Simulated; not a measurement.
## RbAsF₆ in 4 trial structures

RbAsF₆ was placed in 4 structures, taken from a database of computed structures, borrowed from other compounds or built from prototypes, and relaxed with PBEsol and then r2SCAN+rVV10 in a PAW code, symmetry kept. Energies are static, from a final single point; gaps are the least over its mesh and special points. Computed values for non-magnetic cells; some structures come from databases, others from prototypes and may be hypothetical.

| start | ends in | volume (Å³/atom) | energy, r2SCAN+rVV10 (meV/atom) | gap, r2SCAN+rVV10 (eV) | shaken (PBEsol) |
| --- | --- | --- | --- | --- | --- |
| ZrCrF6 type (No. 139) | Fm-3m | 22.79 | 70 | 6.91 | returns (8 atoms) |
| database cell R-3 (8 atoms) | R-3 | 14.30 | 0 | 6.69 | returns (8 atoms) |
| MoWO6 type (No. 8) | Amm2 | 20.75 | 835 | metal | distorts, same energy |
| MgZrF6 type (No. 225) | Fm-3m | 22.79 | 70 | 6.91 | falls 6 meV |

Energies count from the lowest cell; the last column tells what a randomly displaced small cell does when relaxed without symmetry, which tests only the distortions that fit it.

Of the symmetric cells the lowest is the one started from database cell R-3 (8 atoms), which ends in R-3 (No. 148), 70 meV an atom below the next (ZrCrF6 type (No. 139)). With PBEsol some shaken cells land within 15 meV an atom of the lowest symmetric one. Other structures, not tried here, could lie lower.

The start from MgZrF6 type (No. 225) relaxes into the same structure as ZrCrF6 type (No. 139).

The cells in order of energy (the first three):
- database cell R-3 (8 atoms): R-3, 14.30 Å³ an atom. Rb has 12 F at 2.91–3.01 Å; As has 6 F at 1.74 Å; F has 1 As at 1.74 Å and 2 Rb at 2.91–3.01 Å.
- ZrCrF6 type (No. 139): Fm-3m, 22.79 Å³ an atom. Around Rb lie 6 F at 2.76 Å; around As lie 6 F at 1.74 Å; around F lie 1 As at 1.74 Å and 1 Rb at 2.76 Å.
- MoWO6 type (No. 8): Amm2, 20.75 Å³ an atom. Rb is surrounded by 8 F at 2.55–2.84 Å; As is surrounded by 4 F at 1.74–1.80 Å; F is surrounded by 1 As at 1.74 Å; F is surrounded by 3 Rb at 2.55–2.84 Å; F is surrounded by 1 As at 1.80 Å and 1 Rb at 2.83 Å.

The lowest symmetric cell:
```xyz
8
Lattice="3.6706 2.1192 2.4516 -3.6706 2.1192 2.4516 0.0000 -4.2385 2.4516" Properties=species:S:1:pos:R:3 pbc="T T T"
Rb    0.0000    0.0000    3.6773
As    0.0000    0.0000    0.0000
F    -2.3048   -1.7565    3.8882
F     2.6735   -1.1178    3.8882
F     0.3687   -2.8743    3.4665
F    -2.6735    1.1178    3.4665
F     2.3048    1.7565    3.4665
F    -0.3687    2.8743    3.8882
```

The runs are scalar-relativistic, without spin-orbit coupling.

For some runs the program warns that the potential is rough where the density is thin, which bears on the empty states there.

Wall times with 8 atoms in the input: r2SCAN+rVV10 single point (4 runs), 9.9 to 44 s each; PBEsol relaxation (8 runs), 22 s to 5.3 min each; r2SCAN+rVV10 relaxation (4 runs), 29 s to 5.5 min each. They ran on 4 threads of various Arm Neoverse and Intel Xeon processors. Launch command: `dft run input.yaml --threads 4 --pin off --max-ram 4608MiB --backend cpu --events-out ev --progress --plain --runs-dir out`. This isn't a like-for-like benchmark. The hosts were shared with other jobs. The program was a development build.
